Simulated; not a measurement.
Fitting the PBEsol energy curve of PdCu

Symmetry: Pm-3m, No. 221, cubic system. The conventional cell has a = 2.988 Å, b = 2.988 Å, c = 2.988 Å, α = 90.00°, β = 90.00°, γ = 90.00°. Pd (site symmetry m-3m) is surrounded by 8 Cu at 2.59 Å. Around Cu (site symmetry m-3m) lie 8 Pd at 2.59 Å.

The cell was scaled at fixed shape and fractions and run with an electronic-structure code, all-electron LAPW, scalar-relativistic; PBEsol, k mesh 9 × 9 × 9 on the cell of 2 atoms, fermi-dirac occupations of 0.05 eV, no spin polarisation, no spin-orbit coupling. Energies are those that the program minimises, any entropy of the smearing included. For a metal such a mesh isn't converged to the digits shown.

```tsv
V (Å³/atom)	energy over the lowest row (meV/atom)
12.5383	9.53
12.8051	1.30
13.0719	0.00
13.3386	?
13.6054	14.96
13.8722	29.83
14.1390	48.83
```

Task: Fit the third-order Birch-Murnaghan form, give V0, B0 and B′, and predict the energy left open.

Result: With y = (V0/V)^(2/3), E = E0 + (9 V0 B0/16) [(y - 1)³ B′ + (y - 1)² (6 - 4y)]. Least squares through the rows shown give V0 = 12.9910 Å³/atom, E0 = -0.29 meV, B0 = 185.2 GPa (1 eV/Å³ = 160.218 GPa) and B′ = 5.27, with a largest miss of 0.01 meV. At V = 13.3386 the form with these constants gives 4.80 meV; the run gave 4.80 meV an atom.

Timing: the PBEsol equation of state behind this (2 atoms in its input) took 2.8 min (wall time) on one thread of Arm Neoverse N1. The host was shared with other jobs. The program was a development build.
